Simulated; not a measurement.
# TaSe2: properties at the relaxed cell

One table from this session's results is given with a row withheld; the runs are named, their logs left out.

Method: DFT PBE+D3(BJ), scalar-relativistic, plane waves, PAW.

2 further runs of the same task are left out: 2 set aside as unsound or not needed.

## The structure to begin with

It takes space group P-3m1 (No. 164, trigonal). Conventional cell: a = 3.440 Å, b = 3.440 Å, c = 6.146 Å, α = 90.00°, β = 90.00°, γ = 120.00°. Around Ta (site symmetry -3m) lie 6 Se at 2.59 Å. Around Se (site symmetry 3m) lie 3 Ta at 2.59 Å.

Coordinates:

```cif
data_structure
_symmetry_space_group_name_H-M 'P-3m1'
_symmetry_Int_Tables_number 164
_cell_length_a 3.4402
_cell_length_b 3.4402
_cell_length_c 6.1460
_cell_angle_alpha 90.000
_cell_angle_beta 90.000
_cell_angle_gamma 120.000
_cell_volume 62.99
loop_
_atom_site_label
_atom_site_type_symbol
_atom_site_symmetry_multiplicity
_atom_site_Wyckoff_symbol
_atom_site_fract_x
_atom_site_fract_y
_atom_site_fract_z
_atom_site_occupancy
Ta1 Ta 1 a 0.00000 0.00000 0.00000 1
Se1 Se 2 d 0.66667 0.33333 0.72863 1
```

It goes back to an entry of the Materials Project.

This cell was relaxed beforehand with the same method: volume 21.00 Å³/atom, gap on the mesh none (metal).

The first run:

input.yaml reads:

```yaml
crystal:
  lattice:
    - [3.4402240571, 0.0, 0.0]
    - [-1.7201120286, 2.9793214282, 0.0]
    - [0.0, 0.0, 6.146040248]
  atoms:
    - { symbol: Ta, position: [0.0, 0.0, 0.0] }
    - { symbol: Se, position: [0.6666666667, 0.3333333333, 0.7286298015] }
    - { symbol: Se, position: [0.3333333333, 0.6666666667, 0.2713701985] }
basis:
  ecutwfc: 420
kpoints:
  mp_grid: { grid: [15, 15, 8] }
hamiltonian:
  xc: pbesol
scf:
  occupations: { method: gaussian, width: 0.1 }
output:
  forces: true
  stress: true
  eigenvalues: true
relax:
  adjacent_minimum: "off"
  f_tol: 0.005
  max_steps: 50
  cell: { stress_tol: 0.05 }
```

Launch:

```console
dft run input.yaml --threads 1 --pin off --max-ram 2560MiB --backend cpu --events-out ev --progress --plain --runs-dir out
```

Steps of the session up to this table: The cell under PBEsol; Relaxing with PBE; The cell under LDA.

One of the session's tables, all rows but one given; the rest of the session is left out.

It belongs to the step «One structure, several functionals». 

| functional | a (Å) | b (Å) | c (Å) | volume (Å³/atom) |
| --- | --- | --- | --- | --- |
| PBE+D3(BJ) | 3.440 | 3.440 | 6.146 | 21.00 |
| PBEsol | ? | ? | ? | ? |
| PBE | 3.496 | 3.496 | 6.888 | 24.30 |
| LDA | 3.404 | 3.404 | 6.098 | 20.40 |

Estimate the missing values for PBEsol.

The run gave: a (Å): 3.429; b (Å): 3.429; c (Å): 6.272; volume (Å³/atom): 21.29. In the column «a (Å)» it lies between LDA (3.404) and PBE+D3(BJ) (3.440).

Spin polarisation is off in the runs that give these values; a magnetic solution could lie lower. Layers here are held mostly by dispersion, which this level lacks, so their spacing and the stiffness across them are unreliable there.

Wall-clock times with 3 atoms in the input, where recorded: PBE+D3(BJ) cell relaxation, 23 s; LDA cell relaxation, 50 s; PBEsol cell relaxation, 52 s; PBE cell relaxation, 1.8 min. They ran on one thread of AMD EPYC 7R13 (Zen 3) or Intel Xeon 6975P-C (Granite Rapids). The times give a sense of scale, and aren't a controlled comparison. The hosts were shared with other jobs. The program was a development build.
